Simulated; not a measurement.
Computed with DFT PBE, scalar-relativistic, plane waves, PAW. All cells share a 420 eV cutoff and Γ-centred k meshes spaced at most about 0.3 Å⁻¹ (2π included). No spin polarisation.

Temperature and zero-point effects are left out.

Task: Order these relaxed structures of CsBH4 by energy, lowest first, with the energy over the lowest of them.
1.

```
Cs B H
1.0
     0.00000    3.70938    3.70938
     3.70938    0.00000    3.70938
     3.70938    3.70938    0.00000
Cs B H
1 1 4
Direct
  0.00000 0.00000 0.00000
  0.50000 0.50000 0.50000
  0.40408 0.78776 0.40408
  0.40408 0.40408 0.78776
  0.40408 0.40408 0.40408
  0.78776 0.40408 0.40408
```

2.

```
Cs B H
1.0
     3.64213    0.00000    0.00000
     0.00000    3.64213    0.00000
     0.00000    0.00000    4.82126
Cs B H
1 1 4
Direct
  0.50000 0.50000 0.50000
  0.00000 0.00000 0.00000
  0.00000 0.00000 0.74910
  0.50000 0.00000 0.00000
  0.00000 0.50000 0.00000
  0.00000 0.00000 0.25090
```

Result: 1 (0 meV/atom), 2 (605 meV/atom). Forms: cell 1 F-43m; cell 2 P4/mmm. Counting H atoms around B and Cs (those within 1.25 times the shortest such distance or 1.15 times the sum of covalent radii): cell 1 has Cs 12, B 4; cell 2 has Cs 16, B 2. Origin: cell 1, reached from a Materials Project cell; cell 2, invented.

With hydrogen, zero-point motion can shift such differences by 10 meV/atom or more. Cells relaxed within their symmetry can be saddle points. Some structure types and database cells were kept out of the candidates from the start, so a known form may be missing.
